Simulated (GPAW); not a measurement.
# SnSe2 (P-3m1) in GPAW: further runs

One crystal, SnSe2, is run at these levels: LDA, PBEsol, RPBE; tasks: G0W0 quasiparticle levels, band structure.

Everything below comes from runs of GPAW 26.7.0. Logs are shortened: lines on timing, memory, paths and dates and some standing lists are left out, and cuts for length are marked. The log counts tension as positive stress, the text compression.

### Step 1. The structure

Symmetry: P-3m1, No. 164, trigonal system. The conventional cell has a = 3.811 Å, b = 3.811 Å, c = 6.136 Å, α = 90.00°, β = 90.00°, γ = 120.00°. Sn (site symmetry -3m) is surrounded by 6 Se at 2.68 Å. Around Se (site symmetry 3m) lie 3 Sn at 2.68 Å.

### Step 2. G0W0 quasiparticle levels, LDA

Input file run.py:

```python
import json
import numpy as np
from ase import Atoms
from ase.dft.bandgap import bandgap
from ase.io import write
from gpaw import GPAW, PW
from gpaw.response.g0w0 import G0W0

atoms = Atoms(['Sn', 'Se', 'Se'],
              cell=[[3.811, 0.0, 0.0],
                    [-1.9055, 3.3004228138, 0.0],
                    [0.0, 0.0, 6.136]],
              scaled_positions=[[0.0, 0.0, 0.0],
                                [0.6666666667, 0.3333333333, 0.751],
                                [0.3333333333, 0.6666666667, 0.249]],
              pbc=True)

calc = GPAW(mode=PW(450),
            xc='LDA',
            kpts={'size': (4, 4, 2), 'gamma': True},
            occupations={'name': 'fermi-dirac', 'width': 0.001},
            nbands=24,
            convergence={'density': 1e-06},
            maxiter=150,
            txt='gpaw.txt')
atoms.calc = calc
energy = atoms.get_potential_energy()
calc.write('gs.gpw')
write('result.traj', atoms)
print(f'Energy: {energy:.6f} eV')
print('Fermi level:', round(calc.get_fermi_level(), 4), 'eV')
print(f'Gap: {bandgap(calc)[0]:.4f} eV, direct: {bandgap(calc, direct=True)[0]:.4f} eV')

calc.diagonalize_full_hamiltonian(nbands=179)
calc.write('full.gpw', mode='all')

ibz = calc.get_ibz_k_points()
gap, vbm, cbm = bandgap(calc, output=None)
gap, direct, _ = bandgap(calc, direct=True, output=None)
gamma = int(np.abs(ibz).sum(1).argmin())
kpts = sorted({gamma, vbm[1], cbm[1], direct[1]})
gw = G0W0(calc='full.gpw',
          filename='gw',
          ecut=100,
          ecut_extrapolation=True,
          relbands=(-2, 2),
          kpts=kpts,
          integrate_gamma='WS',
          ppa=True)
gw.calculate()
results = {mode: {key: np.asarray(r[key]).tolist() for key in ['f', 'eps', 'vxc', 'exx', 'sigma', 'Z', 'qp', 'sigma_eskn']}
           for mode, r in gw.all_results.items()}
json.dump({'kpts': ibz[kpts].tolist(), 'results': results}, open('gw.json', 'w'))
for mode, r in results.items():
    f, qp = np.array(r['f']), np.array(r['qp'])
    print(mode, 'quasiparticle energies (eV):')
    print(qp.round(3))
    print(mode, 'gap:', round(qp[f < 0.5].min() - qp[f > 0.5].max(), 4), 'eV')
```

Potentials or basis: the program's PAW data sets (release 1.2.1) made for this functional, pw.

Launch:

```console
$ OMP_NUM_THREADS=1 python run.py
```

gpaw.txt:

```text
__  _  _
 | _ |_)|_||  |
 |__||  | ||/\| - 26.7.0

Input parameters:
  mode=PW(ecut=450.00000000000006),
  convergence={'density': 1e-06},
  kpts=MonkhorstPack(size=(4, 4, 2), gamma=True),
  maxiter=150,
  nbands=24,
  occupations=Occupations(name='fermi-dirac', width=0.001),
  xc=XC(name='LDA')

Diagonalizing LCAO Hamiltonian
Converting LCAO to pw mode

             Se

         Se

       Sn

Atoms  # Å, Bohr magnetons
|   | symbol |         x |        y |        z |    initial magnetic moments |
|---|--------|-----------|----------|----------|-----------------------------|
| 0 |     Sn |  0.000000 | 0.000000 | 0.000000 | ( 0.0000,  0.0000,  0.0000) |
| 1 |     Se |  1.905500 | 1.100141 | 4.608136 | ( 0.0000,  0.0000,  0.0000) |
| 2 |     Se | -0.000000 | 2.200282 | 1.527864 | ( 0.0000,  0.0000,  0.0000) |

Unit cell  # Å
| periodic |         x |        y |        z |  lengths |     angles |
|----------|-----------|----------|----------|----------|------------|
|      yes |  3.811000 | 0.000000 | 0.000000 | 3.811000 |  90.000000 |
|      yes | -1.905500 | 3.300423 | 0.000000 | 3.811000 |  90.000000 |
|      yes |  0.000000 | 0.000000 | 6.136000 | 6.136000 | 120.000000 |

Number of symmetries: 12
Symmetry operations  # r_c * U_cc + t_c -> r_c
|    | kind |            matrix            |
|----|------|------------------------------|
|  0 |  σ   |  1, 1, 0,  0,-1, 0,  0, 0, 1 |
|  1 |  S6  |  1, 1, 0, -1, 0, 0,  0, 0,-1 |
|  2 |  E   |  1, 0, 0,  0, 1, 0,  0, 0, 1 |
|  3 |  C2  |  1, 0, 0, -1,-1, 0,  0, 0,-1 |
|  4 |  C2  |  0, 1, 0,  1, 0, 0,  0, 0,-1 |
|  5 |  C3  |  0, 1, 0, -1,-1, 0,  0, 0, 1 |
|  6 |  S6  |  0,-1, 0,  1, 1, 0,  0, 0,-1 |
|  7 |  σ   |  0,-1, 0, -1, 0, 0,  0, 0, 1 |
|  8 |  σ   | -1, 0, 0,  1, 1, 0,  0, 0, 1 |
|  9 |  i   | -1, 0, 0,  0,-1, 0,  0, 0,-1 |
| 10 |  C3  | -1,-1, 0,  1, 0, 0,  0, 0, 1 |
| 11 |  C2  | -1,-1, 0,  0, 1, 0,  0, 0,-1 |

BZ-sampling:
  Number of BZ points: 32
  Number of IBZ points: 8

  Monkhorst-Pack size: [4, 4, 2]
  Monkhorst-Pack shift: [0.125, 0.125, 0.25]

K-points  # in reciprocal-cell coordinates
|   |                                coordinates |     weight |
|---|--------------------------------------------|------------|
| 0 | (  0.00000000,   0.00000000,   0.00000000) | 0.03125000 |
| 1 | (  0.00000000,   0.00000000,   0.50000000) | 0.03125000 |
| 2 | (  0.25000000,   0.00000000,   0.00000000) | 0.18750000 |
| 3 | (  0.25000000,   0.00000000,   0.50000000) | 0.18750000 |
| 4 | (  0.50000000,   0.25000000,   0.00000000) | 0.18750000 |
| 5 | (  0.50000000,   0.25000000,   0.50000000) | 0.18750000 |
| 6 | (  0.50000000,   0.50000000,   0.00000000) | 0.09375000 |
| 7 | (  0.50000000,   0.50000000,   0.50000000) | 0.09375000 |

Plane wave coefficients: 1701
Cutoff: 450.00000000000006 eV

Spin-components: 1 (collinear spins)
Bands:           24
Projectors:      16
Spin-degeneracy: 2
Datatype:        complex128

Parallelization:
  kpt:    1
  domain: 1
  band:   1

Density:
  Valence electrons: 26.0
  Components: 1
  Grid points: [20 20 32]
  Charge: 0.0  # |e|

Potential:
  Grid points: [20 20 32]

species:
  Sn:
    name:    Tin
    Z:       50.0
    valence: 14
    core:    36
    charge:  0.0  # [|e|]
    compensation charges:
      type: gauss
      rc: 0.38  # [Å]
      lmax: 2
    cutoffs:
      filter: 2.23  # [Å]
      core: 2.35  # [Å]
    projectors
    | kind |    occ | energy [eV] | rcut [Å] |
    |------|--------|-------------|----------|
    |   5s |  2.000 |     -10.799 |    1.201 |
    |   5p |  2.000 |      -3.869 |    1.270 |
    |   4d | 10.000 |     -25.910 |    1.185 |
    |    s |        |      16.413 |    1.201 |
    |    p |        |      23.342 |    1.270 |
    |    d |        |       1.302 |    1.185 |

    Using partial waves for Sn as LCAO basis

  Se:
    name:    Selenium
    Z:       34.0
    valence: 6
    core:    28
    charge:  0.0  # [|e|]
    compensation charges:
      type: gauss
      rc: 0.27  # [Å]
      lmax: 2
    cutoffs:
      filter: 1.77  # [Å]
      core: 2.67  # [Å]
    projectors
    | kind |    occ | energy [eV] | rcut [Å] |
    |------|--------|-------------|----------|
    |   4s |  2.000 |     -17.472 |    0.847 |
    |   4p |  4.000 |      -6.656 |    1.005 |
    |    s |        |       9.739 |    0.847 |
    |    p |        |      20.555 |    1.005 |
    |    d |        |       0.000 |    0.847 |

    Using partial waves for Se as LCAO basis

Reference energy: -299899.934092  # eV

eigensolver:
  PPCG
  Converge bands: occupied
  niter=2

density mixing:
  MSR1-Mixer
  Pratt-step length: 0.05
  Maximum mixing coefficient: 0.75
  Old densities: 10
  SVD Regularization: 0.005
  Good broyden scale: 1.0
  Trust region scale: 1.0
  Backstep threshold: 4.0
  History deletion threshold: 6.0
  Fourier metric: weight=20.0, sigma=0.015

occupation numbers:
  Fermi-Dirac:
    width: 0.0010  # eV

poisson solver:
  ecut: 3600.0000000000005  # eV

xc functional:
  name: None

convergence criteria:
- Maximum integral of absolute [dens]ity change: 1e-06 electrons / valence electron
- Maximum [total energy] change in last 3 cyles: 0.0005 eV / valence electron
- Maximum integral of absolute [eigenst]ate change: 4e-08 eV^2 / valence electron
maximum number of iterations: 150

SCF iterations
|iter     | |      energy | eigst |  dens |
|---------|-|-------------|-------|-------|
|iter:   1| |  -14.129636 | -0.04 |       |
|iter:   2| |  -14.073806 | -2.25 | -1.23 |
|iter:   3| |  -13.863436 | -2.08 | -1.27 |
|iter:   4| |  -13.853247 | -2.91 | -1.79 |
|iter:   5| |  -13.852796c| -4.30 | -2.40 |
|iter:   6| |  -13.852608c| -4.75 | -2.68 |
|iter:   7| |  -13.852615c| -6.00 | -3.46 |
|iter:   8| |  -13.852616c| -6.99 | -4.05 |
|iter:   9| |  -13.852616c| -7.55c| -4.93 |
|iter:  10| |  -13.852616c| -8.15c| -5.58 |
|iter:  11| |  -13.852616c| -8.50c| -6.18c|

Converged in 11 steps
Energy contributions relative to reference atoms: (reference = -299899.934092)

Energy contributions:
  Kinetic:          26.437959
  Coulomb:         -23.774472
  Zero:             -0.120455
  External:          0.000000
  Xc:              -16.395649
  Entropy:          -0.000000
  Spinorbit:         0.000000
  ----------------------------
  Free energy:     -13.852616
  Extrapolated:    -13.852616

dipole moment: (-6.403539, -11.091255, -20.620370)  # |e|*Ang

Fermi level: 5.247
Eigenvalues  # (at kpt = [0.000, 0.000, 0.000])
| band index |      eig [eV] | occ [0-2] |
|------------|---------------|-----------|
|          0 |       -16.301 |     2.000 |
|        ... |               |           |
|          5 |        -9.188 |     2.000 |
|          6 |        -7.402 |     2.000 |
|          7 |        -1.292 |     2.000 |
|          8 |         4.151 |     2.000 |
|          9 |         4.151 |     2.000 |
|         10 |         4.487 |     2.000 |
[... 8 lines left out ...]
|         19 |        13.824 |     0.000 |
|         20 |        14.270 |     0.000 |
|        ... |               |           |
|         23 |        15.629 |     0.000 |

Gap: 0.757 eV
Transition (v -> c):
  (s=0, k=0, n=12, [0.00, 0.00, 0.00]) -> (s=0, k=7, n=13, [0.50, 0.50, 0.50])
Direct/indirect transitions are different
Direct gap: 0.873 eV
Transition at: (s=0, k=0, n=12, [0.00, 0.00, 0.00])
# Writing to gs.gpw (mode='')

Matrix size: 1701x1701
# Writing to full.gpw (mode='all')
```

It took 3.3 min on 1 thread of Arm Neoverse V1, shared host; peak memory 0.42 GiB.

What came out:

```
Free energy                              : -13.8526 eV
Band gap on the k mesh, mean-field level : 0.76 eV, indirect (least direct gap 0.87 eV)
Quasiparticle gap                        : 1.44 eV
Least direct quasiparticle gap           : 1.76 eV
```

Caveat: the k mesh is coarse (spacing up to 0.51 Å⁻¹), so the values aren't converged; the quasiparticle gap is taken among the few k points that were corrected; the long-wavelength limit can be off by a per cent or two; spin-orbit coupling is left out, which moves the levels of the heavy elements.

### Step 3. Band structure, PBEsol, 23.71 Å³/atom

Input file run.py:

```python
from ase import Atoms
from ase.dft.bandgap import bandgap
from ase.io import write
from ase.units import GPa
from gpaw import GPAW, PW, setup_paths

setup_paths.insert(0, '.')

atoms = Atoms(['Sn', 'Se', 'Se'],
              cell=[[3.65856, 0.0, 0.0],
                    [-1.82928, 3.1684059012, 0.0],
                    [0.0, 0.0, 6.136]],
              scaled_positions=[[0.0, 0.0, 0.0],
                                [0.6666666667, 0.3333333333, 0.751],
                                [0.3333333333, 0.6666666667, 0.249]],
              pbc=True)

calc = GPAW(mode=PW(600),
            xc='PBEsol',
            kpts={'size': (5, 5, 3), 'gamma': True},
            occupations={'name': 'fermi-dirac', 'width': 0.05},
            nbands=24,
            convergence={'density': 1e-05, 'energy': 1e-05},
            maxiter=150,
            txt='gpaw.txt')
atoms.calc = calc
energy = atoms.get_potential_energy()
forces = atoms.get_forces()
stress = atoms.get_stress()
calc.write('gs.gpw')
write('result.traj', atoms)
print(f'Energy: {energy:.6f} eV')
print('Forces (eV/A):')
print(forces.round(4))
print('Stress (GPa):', (stress / GPa).round(3))
print('Fermi level:', round(calc.get_fermi_level(), 4), 'eV')
print(f'Gap: {bandgap(calc)[0]:.4f} eV, direct: {bandgap(calc, direct=True)[0]:.4f} eV')

path = atoms.cell.bandpath('GMKGALHA,LM,KH', npoints=100, eps=1e-4)
bs_calc = calc.fixed_density(kpts=path, symmetry='off', nbands=39,
                             convergence={'bands': 'CBM+6.0', 'eigenstates': 1e-6}, txt='bands.txt')
bs = bs_calc.band_structure()
bs.write('bs.json')
print(f'Gap on the path: {bandgap(bs_calc)[0]:.4f} eV')
```

Potentials or basis: PAW data sets generated in the run's folder for this functional, pw.

Launch:

```console
$ gpaw-setup -f PBEsol Se Sn
$ OMP_NUM_THREADS=1 python run.py
```

It took 75 s on 1 thread of Intel Xeon Platinum 8488C (Sapphire Rapids), shared host; peak memory 0.39 GiB.

It converged, with:

```
Free energy             : -12.8937 eV
Pressure                : 10.1 GPa
Largest force           : 1.216 eV/Å
Band gap on the k mesh  : 0.83 eV, indirect (least direct gap 1.37 eV)
Band gap along the path : 0.73 eV, indirect (least direct gap 1.32 eV)
```

Caveat: the density grid can change from cell to cell, which puts small steps into energies and stress; spin-orbit coupling is left out, which moves the levels of the heavy elements; the mesh misses the band edges, which the band path finds closer together; this functional lacks dispersion, which binds the layers, so the pressure and a relaxed spacing across them are unreliable; forces of over 1 eV/Å show positions far from the minimum, so gaps and moduli don't describe the material at rest.

### Step 4. Band structure, PBEsol, 24.71 Å³/atom

Changes to run.py since step 3:

```diff
@@ -9,4 +9,4 @@
 atoms = Atoms(['Sn', 'Se', 'Se'],
-              cell=[[3.65856, 0.0, 0.0],
-                    [-1.82928, 3.1684059012, 0.0],
+              cell=[[3.73478, 0.0, 0.0],
+                    [-1.86739, 3.2344143575, 0.0],
                     [0.0, 0.0, 6.136]],
```

Launch:

```console
$ gpaw-setup -f PBEsol Se Sn
$ OMP_NUM_THREADS=1 python run.py
```

It took 78 s on 1 thread of Intel Xeon Platinum 8488C (Sapphire Rapids), shared host; peak memory 0.41 GiB.

It converged, with:

```yaml
Free_energy: -13.0464 eV
Pressure: 5.9 GPa
Largest_force: 0.845 eV/Å
Band_gap_on_the_k_mesh: 0.83 eV, indirect (least direct gap 1.34 eV)
Band_gap_along_the_path: 0.77 eV, indirect (least direct gap 1.29 eV)
```

Caveat: the density grid can change from cell to cell, which puts small steps into energies and stress; spin-orbit coupling is left out, which moves the levels of the heavy elements; this functional lacks dispersion, which binds the layers, so the pressure and a relaxed spacing across them are unreliable.

(Part 1 of 2 ends here.)
